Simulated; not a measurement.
# ScCu: do energies and stresses tell the same story?

The calculation used DFT r2SCAN, scalar-relativistic, plane waves, PAW.

Plane waves to 500 eV, a k mesh through Γ of 14×14×14 on the computed 2-atom cell and Gaussian smearing (0.10 eV); no spin polarisation.

Relaxed cell: Pm-3m, a = 3.237 Å, b = 3.237 Å, c = 3.237 Å, α = 90.00°, β = 90.00°, γ = 90.00°, 2 atoms in the primitive cell. Whether it is the stable form of this composition wasn't checked.

Energies at zero smearing and pressures from the stress tensor, at volumes with shape and atoms relaxed:
| V (Å³/atom) | E − E(first) (meV/atom) | P (GPa) |
| --- | --- | --- |
| 14.924 | 0.00 | 15.90 |
| 15.433 | -42.53 | 10.94 |
| 15.942 | -70.45 | 6.70 |
| 16.450 | -85.85 | 3.07 |
| 16.959 | -90.55 | -0.04 |
| 17.468 | -86.08 | -2.71 |
| 17.977 | -73.76 | -4.98 |
| 18.655 | -47.06 | -7.52 |

Task: Check P = −dE/dV between neighbouring volumes, and get the bulk modulus from the pressures alone.

Result: With 1 eV/Å³ = 160.2 GPa:
| middle V (Å³/atom) | −ΔE/ΔV (GPa) | mean P (GPa) |
| --- | --- | --- |
| 15.178 | 13.393 | 13.424 |
| 15.687 | 8.791 | 8.822 |
| 16.196 | 4.852 | 4.884 |
| 16.705 | 1.480 | 1.512 |
| 17.214 | -1.410 | -1.374 |
| 17.722 | -3.879 | -3.845 |
| 18.316 | -6.306 | -6.251 |

The two differ by 0.06 GPa at most. The mean of two end pressures misses the average over a step by about ΔV² P″/12, up to 0.06 GPa here; with that taken off 0.03 GPa remains. The stress is the derivative of the free energy, not of the energy at zero smearing, and with free energies 0.00 GPa remains. Around V = 16.959 Å³/atom, the two neighbours give B = −V ΔP/ΔV = 16.959 × 5.77 / 1.018 = 96.2 GPa, against B0 = 96.1 GPa from the Birch–Murnaghan fit of the energies.

Wall times with 2 atoms in the input, where recorded: r2SCAN single point (8 runs), 9.7 to 32 s each on one thread of Arm Neoverse V1; r2SCAN cell relaxation, 41 s on one thread of Arm Neoverse V2. Launch command: `dft run input.yaml --threads 1 --pin off --max-ram 2560MiB --backend cpu --events-out ev --progress --plain --runs-dir out`. The times give a sense of scale, and aren't a controlled comparison. The hosts were shared, and the program was a development build.
